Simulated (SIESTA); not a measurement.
The system is ZnCd3S4.

```
Cd Zn S
1.0
     5.75955    0.00000    0.00000
     0.00000    5.75955    0.00000
     0.00000    0.00000    5.75955
Cd Zn S
3 1 4
Cartesian
  2.8798 0.0000 2.8798
  2.8798 2.8798 0.0000
  0.0000 2.8798 2.8798
  0.0000 0.0000 0.0000
  1.3615 1.3615 1.3615
  1.3615 4.3980 4.3980
  4.3980 1.3615 4.3980
  4.3980 4.3980 1.3615
```

The cell comes from a database or a generator and needn't be the stable form of this composition.

| Quantity | Value |
| --- | --- |
| Program | SIESTA 5.4.2 |
| Task | single point |
| Functional | PBEsol |
| Potentials or basis | PseudoDojo 0.4 standard (PBEsol files) |
| Basis | DZP (energy shift 0.003 Ry; two zetas on semicore shells) |
| Grid cutoff | 800 Ry |
| Energy shift | 0.003 Ry |
| k mesh | 5 × 5 × 5 |
| Occupations | fermi-dirac, width 0.05 eV |
| Spin | no spin polarisation |

On this cell: pressure -1.4 GPa; largest force 0.147 eV/Å; band gap on the k mesh 1.37 eV, direct.

The same run follows on a disturbed copy (atoms moved at random, drawn with an rms of 0.05 Å):

```
CELL_PARAMETERS angstrom
5.75955 0.00000 0.00000
0.00000 5.75955 0.00000
0.00000 0.00000 5.75955
ATOMIC_POSITIONS crystal
Cd 0.49639 0.99608 0.49933
Cd 0.50127 0.50353 0.98264
Cd 0.99270 0.50383 0.49444
Zn 0.99811 0.99940 0.98940
S 0.23526 0.23957 0.23600
S 0.23999 0.76641 0.76214
S 0.75896 0.23691 0.75524
S 0.75736 0.76805 0.24112
```

Task: What changes?

Result: The energy moves by +7.9 meV/atom; pressure -1.2 GPa; largest force 0.625 eV/Å; band gap on the k mesh 1.34 eV, direct.

Forces in eV/Å, atoms in the order of the input:
```
Cd  -0.144  0.316 -0.204
Cd  -0.002 -0.172  0.601
Cd   0.238 -0.077  0.002
Zn  -0.010  0.172  0.442
S    0.074  0.081 -0.170
S   -0.363 -0.193 -0.207
S    0.124  0.033  0.031
S    0.084 -0.160 -0.495
```

Stress tensor (GPa, compression positive):
```
-1.19 -0.80 -0.25
-0.80 -1.25 -0.10
-0.25 -0.10 -1.30
```

Caveats: short orbitals over semicore shells can move pressures by several GPa; the valence orbitals were made in a potential fitted to the semicore shell under them, which widens gaps by tenths of an eV or more; the basis of atomic orbitals isn't converged, which shifts pressures, moduli and gaps.

Run times: of two timed runs behind this (PBEsol single point; inputs of 8 atoms), the shorter needed 78 s of wall time and the longer 79 s, on one thread of Arm Neoverse V2. Launch command of the longer: `siesta < ZnCd3S4.fdf > ZnCd3S4.out 2>&1`. The hosts were shared with other jobs, which can slow a run.
